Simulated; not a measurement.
Below is a relaxed structure of TiAl₂. The cell was found from a structure generator's guess, not taken from experiment.

Theory: DFT PBE, scalar-relativistic, plane waves, PAW. Cutoff 420 eV, Γ-centred mesh, Gaussian smearing, no spin polarisation.

```
Ti Al
1.0
     5.36092    0.00000    0.00000
     0.00000    5.36092    0.00000
     0.00000    0.00000    4.86785
Ti Al
2 4
Cartesian
  0.0000 0.0000 2.4339
  2.6805 2.6805 0.0000
  4.4885 4.4885 0.0000
  0.8724 0.8724 0.0000
  3.5529 1.8081 2.4339
  1.8081 3.5529 2.4339
```

The zero of energy is the elements' standard structures at the same level; no fitted shifts are applied.

**Question.** What space group does it have?

**Answer.** P4_2/mnm (No. 136). Conventional cell: a = 5.361 Å, c = 4.868 Å. Ti is surrounded by 2 Al at 2.56 Å and 4 Al at 2.73 Å; Al has 1 Al at 2.47 Å, 1 Ti at 2.56 Å and 2 Ti at 2.73 Å.

**Question.** What is its formation energy per atom?

**Answer.** +0.73 eV/atom. It can't be a ground state, since the elements alone are lower.

**Question.** Is it a metal?

**Answer.** Yes, bands cross the Fermi level on the 8×8×8 mesh.

The last run used an 8×8×8 mesh for its 6-atom cell and Gaussian smearing of 0.10 eV. A structure relaxed within its symmetry needn't be a true minimum. Another cell of TiAl2 relaxed alike, in Cmmm (a cell as deposited in COD), lies 1.16 eV/atom lower, so this cell isn't the stable form at this level.

Wall-clock times with 6 atoms in the input, where recorded: PBE single point (2 runs), 2.5 to 18 s each; PBE cell relaxation (3 runs), 27 s to 2 min each. They ran on one thread of Arm Neoverse V1. The times give a sense of scale, and aren't a controlled comparison. The hosts were shared, so the times are rough. The program was a development build.
